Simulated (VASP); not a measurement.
# GaAs (P6_3mc) in VASP: further runs, part 2 of 3

VASP 6.6.1. The steps go on from the part before.

## Step 4: Band structure, PBE

The input, POSCAR:

```
GaAs
1.0
    3.9935904432      0.0000000000      0.0000000000
   -1.9967952216      3.4585507761      0.0000000000
    0.0000000000      0.0000000000      6.5861091900
As Ga
2 2
Direct
    0.6666666667      0.3333333333      0.8740159000
    0.3333333333      0.6666666667      0.3740159000
    0.6666666667      0.3333333333      0.4999841000
    0.3333333333      0.6666666667      0.9999841000
```

The input, INCAR.step1:

```
PREC = Accurate
ENCUT = 500
EDIFF = 1E-6
ISMEAR = -1
SIGMA = 0.05
LREAL = False
LASPH = True
NELM = 80
ALGO = Normal
ISIF = 2
LWAVE = False
LCHARG = True
GGA = PE
```

The input, KPOINTS.step1:

```
Automatic mesh
0
Gamma
  8 8 4
```

The input, INCAR.step2:

```
PREC = Accurate
ENCUT = 500
EDIFF = 1E-6
ISMEAR = 0
SIGMA = 0.05
LREAL = False
LASPH = True
NELM = 80
ALGO = Normal
ISIF = 2
LWAVE = False
LCHARG = False
GGA = PE
ICHARG = 11
```

The input, KPOINTS.step2:

```
path GMKGALHA,LM,KH
10
line-mode
reciprocal
 0.0000000000  0.0000000000  0.0000000000  G
 0.5000000000  0.0000000000  0.0000000000  M

 0.5000000000  0.0000000000  0.0000000000  M
 0.3333333333  0.3333333333  0.0000000000  K

 0.3333333333  0.3333333333  0.0000000000  K
 0.0000000000  0.0000000000  0.0000000000  G

 0.0000000000  0.0000000000  0.0000000000  G
 0.0000000000  0.0000000000  0.5000000000  A

 0.0000000000  0.0000000000  0.5000000000  A
 0.5000000000  0.0000000000  0.5000000000  L

 0.5000000000  0.0000000000  0.5000000000  L
 0.3333333333  0.3333333333  0.5000000000  H

 0.3333333333  0.3333333333  0.5000000000  H
 0.0000000000  0.0000000000  0.5000000000  A

 0.5000000000  0.0000000000  0.5000000000  L
 0.5000000000  0.0000000000  0.0000000000  M

 0.3333333333  0.3333333333  0.0000000000  K
 0.3333333333  0.3333333333  0.5000000000  H
```

Potentials or basis: VASP PAW PBE potentials, release 54 (As, Ga).

Started as:

```sh
$ cat potpaw_PBE.54/As/POTCAR potpaw_PBE.54/Ga/POTCAR > POTCAR
$ cp INCAR.step1 INCAR
$ cp KPOINTS.step1 KPOINTS
$ mpirun -np 1 vasp_std > vasp.out
$ cp INCAR.step2 INCAR
$ cp KPOINTS.step2 KPOINTS
$ mpirun -np 1 vasp_std > vasp.out
```

OUTCAR:

```text
PREC = Accurate
   ENCUT = 500
   EDIFF = 1E-6
   ISMEAR = 0
   LREAL = False
   LASPH = True
   NELM = 80
   ISIF = 2
   GGA = PE
   ICHARG = 11

 ion  position               nearest neighbor table
   1  0.667  0.333  0.874-   4 2.45   4 2.45   4 2.45   3 2.46
   2  0.333  0.667  0.374-   3 2.45   3 2.45   3 2.45   4 2.46
   3  0.667  0.333  0.500-   2 2.45   2 2.45   2 2.45   1 2.46
   4  0.333  0.667  1.000-   1 2.45   1 2.45   1 2.45   2 2.46

  LATTYP: Found a hexagonal cell.
 ALAT       =     3.9935904432
 C/A-ratio  =     1.6491699096

  Lattice vectors:

 A1 = (   3.9935904432,   0.0000000000,   0.0000000000)
 A2 = (  -1.9967952216,   3.4585507761,   0.0000000000)
 A3 = (   0.0000000000,   0.0000000000,   6.5861091900)

Analysis of symmetry for initial positions (statically):
=====================================================================
 Subroutine PRICEL returns:
 Original cell was already a primitive cell.

 Routine SETGRP: Setting up the symmetry group for a
 hexagonal supercell.

 Subroutine GETGRP returns: Found 12 space group operations
 (whereof  6 operations were pure point group operations)
 out of a pool of 24 trial point group operations.

The static configuration has the point symmetry C_3v.
 The point group associated with its full space group is C_6v.

Analysis of symmetry for dynamics (positions and initial velocities):
=====================================================================
 Subroutine PRICEL returns:
 Original cell was already a primitive cell.

 Routine SETGRP: Setting up the symmetry group for a
 hexagonal supercell.

 Subroutine GETGRP returns: Found 12 space group operations
 (whereof  6 operations were pure point group operations)
 out of a pool of 24 trial point group operations.

The dynamic configuration has the point symmetry C_3v.
 The point group associated with its full space group is C_6v.

 Subroutine INISYM returns: Found 12 space group operations
 (whereof  6 operations are pure point group operations),
 and found     1 'primitive' translations

----------------------------------------------------------------------------------------

                                     Primitive cell

  volume of cell :      90.9676

  direct lattice vectors                    reciprocal lattice vectors
     3.993590443  0.000000000  0.000000000     0.250401240  0.144569223  0.000000000
    -1.996795222  3.458550776  0.000000000     0.000000000  0.289138447  0.000000000
     0.000000000  0.000000000  6.586109190     0.000000000  0.000000000  0.151834713

  length of vectors
     3.993590443  3.993590443  6.586109190     0.289138447  0.289138447  0.151834713

  position of ions in fractional coordinates (direct lattice)
     0.666666667  0.333333333  0.874015900
     0.333333333  0.666666667  0.374015900
     0.666666667  0.333333333  0.499984100
     0.333333333  0.666666667  0.999984100

  ion indices of the primitive-cell ions
   primitive index   ion index
                 1           1
                 2           2
                 3           3
                 4           4

----------------------------------------------------------------------------------------

 KPOINTS: path GMKGALHA,LM,KH

[... 45 lines left out ...]
   dimension x,y,z NGX =    30 NGY =   30 NGZ =   48
   dimension x,y,z NGXF=    60 NGYF=   60 NGZF=   96
   ions per type =               2   2
   NGX,Y,Z   is equivalent  to a cutoff of  12.49, 12.49, 12.12 a.u.
   NGXF,Y,Z  is equivalent  to a cutoff of  24.98, 24.98, 24.23 a.u.
 SYSTEM =  unknown system
   PREC   = accura    normal or accurate (medium, high low for compatibility)
   ISTART =      0    job   : 0-new  1-cont  2-samecut
   ICHARG =     11    charge: 1-file 2-atom 10-const
   ISPIN  =      1    spin polarized calculation?
   LNONCOLLINEAR =      F non collinear calculations
   LSORBIT =      F    spin-orbit coupling
   LASPH  =      T    aspherical Exc in radial PAW
   ENCUT  =  500.0 eV  36.75 Ry    6.06 a.u.   7.28  7.28 12.01*2*pi/ulx,y,z
   NELM   =     80;   NELMIN=  2; NELMDL=  0     # of ELM steps
   EDIFF  = 0.1E-05   stopping-criterion for ELM
   LREAL  =      F    real-space projection
   EDIFFG = 0.1E-04   stopping-criterion for IOM
   NSW    =      0    number of steps for IOM
   IBRION =     -1    ionic relax: 0-MD 1-quasi-New 2-CG
   NFREE  =      0    steps in history (QN), initial steepest desc. (CG)
   ISIF   =      2    stress and relaxation
   ISYM   =      2    0-nonsym 1-usesym 2-fastsym
   POTIM  = 0.5000    time-step for ionic-motion
   TEBEG  =    0.0;   TEEND  =   0.0 temperature during run
   PSTRESS=    0.0 pullay stress
   NELECT =      16.0000    total number of electrons
   NUPDOWN=      -1.0000    fix difference up-down
   EMIN   =  10.00;   EMAX   =-10.00  energy-range for DOS
   EFERMI =   0.00;   METHOD = LEGACY
   ISMEAR =     0;   SIGMA  =   0.05  broadening in eV -4-tet -1-fermi 0-gaus
   EFERMI_NEDOS =   21; number of points for ismear=-14 and -15
   IALGO  =     38    algorithm
   IMIX   =      4    mixing-type and parameters
     AMIX     =   0.40;   BMIX     =  1.00
     AMIX_MAG =   1.60;   BMIX_MAG =  1.00
  volume/ion in A,a.u.               =      22.74       153.47
  Fermi-wavevector in a.u.,A,eV,Ry     =   0.917246  1.733344 11.447136  0.841341
  Thomas-Fermi vector in A             =   2.042193
   LORBIT       =      0    0 simple, 1 ext, 2 COOP (PROOUT), +10 PAW based schemes
   GGA     = PE    functional components
   LHFCALC =     F    Hartree Fock is set to
   AEXX    =    0.0000 exact exchange contribution
   IVDW    =     0    specifies the selected vdW correction
   LEPSILON=     F    determine dielectric tensor
   LRPA    =     F    only Hartree local field effects (RPA)
 non-spin polarized calculation
 Gauss-broadening in eV      SIGMA  =   0.05
  energy-cutoff  :      500.00
  volume of cell :       90.97
 maximum number of plane-waves:      2364
 NGX is ok and might be reduce to    30

 number of electron      15.9999999 magnetization

 Free energy of the ion-electron system (eV)
  ---------------------------------------------------
  ext. energy  EPLUGINS =         0.00000000
  ---------------------------------------------------
  free energy    TOTEN  =       -14.94844547 eV

  energy without entropy =      -14.94844547  energy(sigma->0) =      -14.94844547

 E-fermi :   3.0170     XC(G=0):  -9.1519

 val. band max:        2.7895910444   @ k =   0.0000   0.0000   0.0000
 cond. band min:       3.3215642355   @ k =   0.0000   0.0000   0.0000
 fundamental gap:      0.5319731911
 Fermi energy:         3.0169619303

 k-point     1 :       0.0000    0.0000    0.0000
  band No.  band energies     occupation
      1      -9.9715      2.00000
      2      -8.3641      2.00000
      3      -3.8856      2.00000
      4       1.5487      2.00000
      5       1.5487      2.00000
      6       2.6069      2.00000
      7       2.7896      2.00000
      8       2.7896      2.00000
      9       3.3216      0.00000
     10       3.5340      0.00000
     11       6.3068      0.00000
     12       6.3069      0.00000
[... 331 lines left out ...]
 k-point    24 :       0.2222    0.2222    0.0000
  band No.  band energies     occupation
      1      -8.7117      2.00000
      2      -7.6099      2.00000
      3      -3.8402      2.00000
      4      -2.2440      2.00000
      5      -1.1801      2.00000
      6      -0.8373      2.00000
      7       0.7789      2.00000
      8       0.9413      2.00000
      9       5.7746      0.00000
     10       6.2654      0.00000
     11       6.7929      0.00000
     12       7.1854      0.00000

 [... further k-points ...]

------------------------ aborting loop because EDIFF is reached ----------------------------------------

  FORCE on cell =-STRESS in cart. coord.  units (eV):
  Direction    XX          YY          ZZ          XY          YZ          ZX
  --------------------------------------------------------------------------------------
  -------------------------------------------------------------------------------------
  Total        5.2592585      5.2592585      2.5867393      0.0000000      0.0000000     -0.0000000
  in kB       92.6293228     92.6293228     45.5592568      0.0000000      0.0000000     -0.0000000
  external PRESSURE =      76.9393008 kB  Pullay stress =       0.0000000 kB

 VOLUME and BASIS-vectors are now :
 -----------------------------------------------------------------------------
  energy-cutoff  :      500.00
  volume of cell :       90.97
      direct lattice vectors                 reciprocal lattice vectors
     3.993590443  0.000000000  0.000000000     0.250401240  0.144569223  0.000000000
    -1.996795222  3.458550776  0.000000000     0.000000000  0.289138447  0.000000000
     0.000000000  0.000000000  6.586109190     0.000000000  0.000000000  0.151834713

 POSITION                                       TOTAL-FORCE (eV/Angst)
 -----------------------------------------------------------------------------------
      1.99680      1.15285      5.75636        -0.000000     -0.000000     -0.220167
     -0.00000      2.30570      2.46331         0.000000      0.000000     -0.220167
      1.99680      1.15285      3.29295         0.000000      0.000000      0.220167
     -0.00000      2.30570      6.58600        -0.000000      0.000000      0.220167
 -----------------------------------------------------------------------------------
    total drift:                               -0.000000     -0.000000     -0.070459

  FREE ENERGIE OF THE ION-ELECTRON SYSTEM (eV)
  ---------------------------------------------------
  free  energy   TOTEN  =       -14.9484454715 eV

  energy  without entropy=      -14.9484454715  energy(sigma->0) =      -14.94844547
```

Run time: 95 s. Hardware: 1 thread of AMD EPYC 7R43 (Zen 3), shared host; peak memory 0.22 GiB.

What came out:

```yaml
Band_gap_on_the_k_mesh: 0.53 eV, direct
Band_gap_along_the_path: 0.53 eV, direct
```

Levels at the corners of the path, in eV from the valence-band top:
```csv
point,band 4,band 5,band 6,band 7,band 8,band 9,band 10,band 11,band 12
Γ,-1.24,-1.24,-0.18,0.00,0.00,0.53,0.74,3.52,3.52
M,-5.82,-4.10,-2.71,-2.42,-1.22,1.34,2.33,3.80,4.58
M,-5.82,-4.10,-2.71,-2.42,-1.22,1.34,2.33,3.80,4.58
K,-6.25,-4.52,-3.06,-3.06,-2.83,2.23,4.74,4.74,6.34
K,-6.25,-4.52,-3.06,-3.06,-2.83,2.23,4.74,4.74,6.34
Γ,-1.24,-1.24,-0.18,0.00,0.00,0.53,0.74,3.52,3.52
Γ,-1.24,-1.24,-0.18,0.00,0.00,0.53,0.74,3.52,3.52
A,-4.26,-0.71,-0.71,-0.71,-0.71,1.48,1.48,4.33,4.33
A,-4.26,-0.71,-0.71,-0.71,-0.71,1.48,1.48,4.33,4.33
L,-6.70,-2.20,-2.20,-2.09,-2.09,1.31,1.31,2.94,2.94
L,-6.70,-2.20,-2.20,-2.09,-2.09,1.31,1.31,2.94,2.94
H,-6.69,-3.84,-3.84,-1.74,-1.74,2.08,2.08,4.75,4.75
H,-6.69,-3.84,-3.84,-1.74,-1.74,2.08,2.08,4.75,4.75
A,-4.26,-0.71,-0.71,-0.71,-0.71,1.48,1.48,4.33,4.33
L,-6.70,-2.20,-2.20,-2.09,-2.09,1.31,1.31,2.94,2.94
M,-5.82,-4.10,-2.71,-2.42,-1.22,1.34,2.33,3.80,4.58
K,-6.25,-4.52,-3.06,-3.06,-2.83,2.23,4.74,4.74,6.34
H,-6.69,-3.84,-3.84,-1.74,-1.74,2.08,2.08,4.75,4.75
```

Caveat: the log is that of the step along the path at fixed density, whose energy, stress, charges and moments have no meaning. PBE gaps usually lie below the measured ones, often by a third to a half.

## Step 5: Phonons, LDA

POSCAR is that of step 4.

The input, INCAR.step1:

```
SYSTEM = GaAs
PREC     = Accurate       ! precision mode
ENCUT    = 600            ! plane-wave cutoff, eV
EDIFF    = 1E-8           ! SCF threshold, eV
ISMEAR   = -1             ! smearing method
SIGMA    = 0.05           ! smearing width, eV
LREAL    = .FALSE.        ! projectors in reciprocal space
LASPH    = .TRUE.         ! aspherical terms in the spheres
NELM     = 60             ! most SCF steps
ALGO     = Normal         ! electronic algorithm
ISIF     = 3              ! what is computed and relaxed
LWAVE    = .FALSE.        ! write WAVECAR
LCHARG   = .FALSE.        ! write CHGCAR
GGA      = CA             ! functional
IBRION   = 2              ! ionic algorithm
NSW      = 40             ! ionic steps
EDIFFG   = -0.002         ! ionic threshold
```

The input, INCAR.step2:

```
SYSTEM = GaAs
PREC     = Accurate       ! precision mode
ENCUT    = 600            ! plane-wave cutoff, eV
EDIFF    = 1E-8           ! SCF threshold, eV
ISMEAR   = -1             ! smearing method
SIGMA    = 0.05           ! smearing width, eV
LREAL    = .FALSE.        ! projectors in reciprocal space
LASPH    = .TRUE.         ! aspherical terms in the spheres
NELM     = 60             ! most SCF steps
ALGO     = Normal         ! electronic algorithm
ISIF     = 2              ! what is computed and relaxed
LWAVE    = .FALSE.        ! write WAVECAR
LCHARG   = .FALSE.        ! write CHGCAR
GGA      = CA             ! functional
IBRION   = 6              ! ionic algorithm
NFREE    = 2            
POTIM    = 0.015          ! step
NSW      = 1              ! ionic steps
```

The input, KPOINTS:

```
Automatic mesh
0
G
  6 6 3
  0 0 0
```

Potentials or basis: VASP PAW LDA potentials, release 64 (As, Ga_d).

Started as:

```sh
$ cat potpaw_LDA.64/As/POTCAR potpaw_LDA.64/Ga_d/POTCAR > POTCAR
$ cp INCAR.step1 INCAR
$ mpirun -np 1 vasp_std > vasp.out
$ cp CONTCAR POSCAR
$ cp INCAR.step2 INCAR
$ mpirun -np 1 vasp_std > vasp.out
```

OUTCAR:

```text
SYSTEM = GaAs
   PREC = Accurate
   ENCUT = 600
   EDIFF = 1E-8
   ISMEAR = -1
   LREAL = .FALSE.
   LASPH = .TRUE.
   NELM = 60
   ISIF = 2
   GGA = CA
   IBRION = 6
   NFREE = 2
   POTIM = 0.015
   NSW = 1

 ion  position               nearest neighbor table
   1  0.667  0.333  0.874-   4 2.43   4 2.43   4 2.43   3 2.44
   2  0.333  0.667  0.374-   3 2.43   3 2.43   3 2.43   4 2.44
   3  0.667  0.333  0.500-   2 2.43   2 2.43   2 2.43   1 2.44
   4  0.333  0.667  0.000-   1 2.43   1 2.43   1 2.43   2 2.44

  LATTYP: Found a hexagonal cell.
 ALAT       =     3.9540524124
 C/A-ratio  =     1.6480852324

  Lattice vectors:

 A1 = (   3.9540524124,   0.0000000000,   0.0000000000)
 A2 = (  -1.9770262062,   3.4243098370,   0.0000000000)
 A3 = (   0.0000000000,   0.0000000000,   6.5166153891)

Analysis of symmetry for initial positions (statically):
[... 496 lines left out ...]
      3     -10.9583      2.00000
      4     -10.9486      2.00000
      5     -10.9245      2.00000
      6     -10.9245      2.00000
[... 445 lines left out ...]
  FREE ENERGIE OF THE ION-ELECTRON SYSTEM (eV)
  ---------------------------------------------------
  free  energy   TOTEN  =       -19.1997746482 eV

  energy  without entropy=      -19.1996811652  energy(sigma->0) =      -19.19972791

 INTERNAL STRAIN TENSORS FROM DISPLACED ATOMS
 ============================================

 INTERNAL STRAIN TENSOR FOR ION    1 for displacements in x,y,z  (eV/Angst):
          X           Y           Z          XY          YZ          ZX
  --------------------------------------------------------------------------------
  x     0.00000    -0.00000     0.00000     7.21251     0.00000     5.07187
  y     7.21251    -7.21251     0.00000     0.00000     5.07187     0.00000
  z     4.56055     4.56055    -8.24939     0.00000     0.00000     0.00000

 INTERNAL STRAIN TENSOR FOR ION    4 for displacements in x,y,z  (eV/Angst):
          X           Y           Z          XY          YZ          ZX
  --------------------------------------------------------------------------------
  x     0.00000     0.00000     0.00000    -6.17658     0.00000    -5.06905
  y    -6.17658     6.17658     0.00000    -0.00000    -5.06905     0.00000
  z    -4.56455    -4.56455     8.25448     0.00000    -0.00000     0.00000

 Eigenvectors and eigenvalues of the dynamical matrix
 ----------------------------------------------------

   1 f  =    8.105881 THz    50.930753 2PiTHz  270.383089 cm-1    33.523215 meV
             X         Y         Z           dx          dy          dz
      1.977026  1.141437  5.695181     0.491044    0.000014    0.000000
     -0.000000  2.282873  2.436873     0.491044    0.000014    0.000000
      1.977026  1.141437  3.258649    -0.508799   -0.000014   -0.000000
     -0.000000  2.282873  0.000341    -0.508799   -0.000014   -0.000000
[... 71 lines left out ...]
  12 f/i=    0.003595 THz     0.022588 2PiTHz    0.119914 cm-1     0.014867 meV
             X         Y         Z           dx          dy          dz
      1.977026  1.141437  5.695181     0.000000    0.000000   -0.509125
     -0.000000  2.282873  2.436873     0.000000    0.000000   -0.509125
      1.977026  1.141437  3.258649     0.000000    0.000000   -0.490705
     -0.000000  2.282873  0.000341     0.000000    0.000000   -0.490705

 ELASTIC MODULI CONTR FROM IONIC RELAXATION (kBar)
 Direction    XX          YY          ZZ          XY          YZ          ZX
 --------------------------------------------------------------------------------
 XX        -277.3864    120.0689    142.2641      0.0000     -0.0000      0.0000
 YY         120.0689   -277.3864    142.2641     -0.0000      0.0000     -0.0000
 ZZ         142.2641    142.2641   -257.3023     -0.0000      0.0000     -0.0000
 XY           0.0000     -0.0000     -0.0000   -198.7276      0.0000      0.0000
 YZ          -0.0000      0.0000      0.0000      0.0000    -96.1635     -0.0000
 ZX           0.0000     -0.0000     -0.0000      0.0000     -0.0000    -96.1635
 --------------------------------------------------------------------------------
```

OSZICAR.step1:

```text
N       E                     dE             d eps       ncg     rms          rms(c)
DAV:   1     0.248619949763E+03    0.24862E+03   -0.19028E+04   616   0.254E+03
DAV:   2     0.952892598000E+01   -0.23909E+03   -0.23474E+03   652   0.504E+02
DAV:   3    -0.187356865973E+02   -0.28265E+02   -0.27639E+02   748   0.135E+02
[... 64 lines left out ...]
DAV:   1    -0.192014410820E+02   -0.15491E-05   -0.99623E-05   730   0.776E-02    0.545E-03
DAV:   2    -0.192014407144E+02    0.36754E-06   -0.44421E-06   926   0.279E-02    0.284E-03
DAV:   3    -0.192014404863E+02    0.22815E-06   -0.63755E-07   808   0.817E-03    0.622E-04
DAV:   4    -0.192014404898E+02   -0.35079E-08   -0.13889E-07   662   0.358E-03    0.200E-04
DAV:   5    -0.192014404896E+02    0.14916E-09   -0.55781E-09   374   0.822E-04
   7 F= -.19201440E+02 E0= -.19201390E+02  d E =-.957221E-06
```

Wall time 6.1 min (1 thread of Intel Xeon Platinum 8375C at 2.90GHz (Ice Lake), shared host); peak memory 0.35 GiB.

What came out:

* Relaxed volume: 22.06 Å³/atom
* Relaxed cell: a = 3.954 Å, b = 3.954 Å, c = 6.517 Å, α = 90.00°, β = 90.00°, γ = 120.00°
* Space group after relaxing (to 0.05 Å): P6_3mc (No. 186)
* Highest phonon frequency at Γ, LO-TO splitting left out: 270 cm⁻¹

Step by step:
| step | energy change (eV) | largest force (eV/Å) | pressure (GPa) | volume (Å³) |
| --- | --- | --- | --- | --- |
| 1 | 0.0000 | 0.0054 | -2.10 | 90.97 |
| 2 | -0.0150 | 0.0062 | 1.00 | 87.09 |
| 3 | -0.0185 | 0.0059 | -0.01 | 88.23 |
| 4 | -0.0185 | 0.0058 | 0.06 | 88.18 |
| 5 | -0.0185 | 0.0002 | -0.03 | 88.27 |
| 6 | -0.0185 | 0.0023 | 0.00 | 88.24 |
| 7 | -0.0185 | 0.0007 | 0.00 | 88.23 |

Final structure:
```
CELL_PARAMETERS angstrom
3.95405 0.00000 0.00000
-1.97703 3.42431 0.00000
0.00000 0.00000 6.51662
ATOMIC_POSITIONS crystal
As 0.66667 0.33333 0.87395
As 0.33333 0.66667 0.37395
Ga 0.66667 0.33333 0.50005
Ga 0.33333 0.66667 0.00005
```

Phonon frequencies in cm⁻¹ (negative: imaginary):
```tsv
q point	frequencies
(0.000, 0.000, 0.000)	0 0 0 54 54 207 238 258 258 269 270 270
```

[end of part 2 of 3]
